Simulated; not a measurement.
# Debugging a calculation of WO$_{3}$

The input below was meant for crystalline WO$_{3}$, with PBE, plane waves and PAW.

```yaml
crystal:
  lattice:
    - [5.3031, 0.0, 0.0]
    - [0.0, 5.3031, 0.0]
    - [0.0, 0.0, 3.9348]
  atoms:
    - { symbol: W, position: [0.5, 0.0, 0.9336] }
    - { symbol: W, position: [0.0, 0.5, 0.0664] }
    - { symbol: O, position: [0.25, 0.75, 0.0] }
    - { symbol: O, position: [0.75, 0.75, 0.0] }
    - { symbol: O, position: [0.75, 0.25, 0.0] }
    - { symbol: O, position: [0.25, 0.25, 0.0] }
    - { symbol: O, position: [0.5, 0.0, 0.494] }
    - { symbol: O, position: [0.0, 0.5, 0.506] }
total_charge: -1
basis:
  ecutwfc: 420
kpoints:
  mp_grid: { grid: [6, 6, 8] }
hamiltonian:
  xc: pbe
scf:
  occupations: { method: fixed }
output:
  forces: true
  stress: true
  eigenvalues: true
```

Command:

```bash
dft run input.yaml --threads 2 --pin off --max-ram 5120MiB --backend cpu --events-out ev --progress --plain --runs-dir out
```

The program printed:

```text
Error: inconsistent input (scf.occupations.method, magnetization): a σ = 0 step fill (method: fixed, or a smearing width below the step floor) cannot realise an odd electron count (65) without a locked total moment — the per-k integer fill puts the same N_el/2 bands in each spin channel …
```

Problem. Which fault does the input hold?
A. A cutoff far under the potentials' need
B. No spin polarisation on a magnet
C. Two atoms' positions swapped
D. A charge on a gapped cell under fixed occupations
E. A relaxation cut at too few steps

Solution. D. An odd number of electrons can't fill whole bands in two equal spin channels. The cure is a smearing, or a spin lock.

Fix:

```diff
 scf:
-  occupations: { method: fixed }
+  occupations: { method: gaussian, width: 0.05 }
```

With the mended input the run converges and gives no gap, a pressure of 9.99 GPa.

Time of the mended run: 12 s on 2 threads of Intel(R) Xeon(R) Processor @ 2.50GHz (Skylake/Cascade Lake), with other jobs on the host, peak memory 0.5 GiB.